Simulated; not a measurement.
## NbRh under changes of volume

One of the cells (15.383 Å³/atom); the others are scaled copies at fixed shape and fractional positions:

```
Rh Nb
1.0
     2.84200    0.00000    0.00000
     0.00000    2.84200    0.00000
     0.00000    0.00000    3.80900
Rh Nb
1 1
Cartesian
  1.4210 1.4210 1.9045
  0.0000 0.0000 0.0000
```

```yaml
Program: an electronic-structure code
Functional: PBEsol
Potentials_or_basis: all-electron LAPW, scalar-relativistic
Cutoff: 265 eV (chosen from the basis error)
Basis_error_allowed: 0.0005 eV/atom
k_mesh: 9 × 9 × 7
Occupations: fermi-dirac, width 0.05 eV
Spin: no spin polarisation
```

```csv
volume (Å³/atom),energy over the lowest point (meV/atom),pressure (GPa)
14.460,39.96,15.9
14.767,15.61,9.6
15.075,2.68,4.0
15.383,0.00,-1.0
15.690,?,?
15.998,21.27,-9.6
16.306,43.41,-13.2
```

Task: What does the run at 15.690 Å³/atom give?

Result: Energy over the lowest point 6.51 meV/atom; pressure -5.6 GPa.

Worked out: A Birch-Murnaghan fit of order 3 (a polynomial in V^(-2/3)) to the other rows has its minimum at 15.31 Å³/atom with B0 = V·E''(V) = 244 GPa and B' = 4.5 at fixed shape and positions, which overstates the stiffness. It gives 6.51 meV/atom at 15.690 Å³/atom, against the run's 6.51, and -dE/dV = -5.6 GPa, against -5.6.

Energies are extrapolated to zero smearing.

The runs don't all hold the same shells in valence.

Timing: 7 timed runs behind this (PBEsol single point; inputs of 2 atoms) needed 22 to 23 s of wall time each (median 23 s), on one thread of Arm Neoverse V2. Launch command: `dft run input.yaml --threads 1 --pin off --max-ram 3072MiB --backend cpu --events-out ev --progress --plain --runs-dir out`. The hosts were shared with other jobs. The program was a development build.
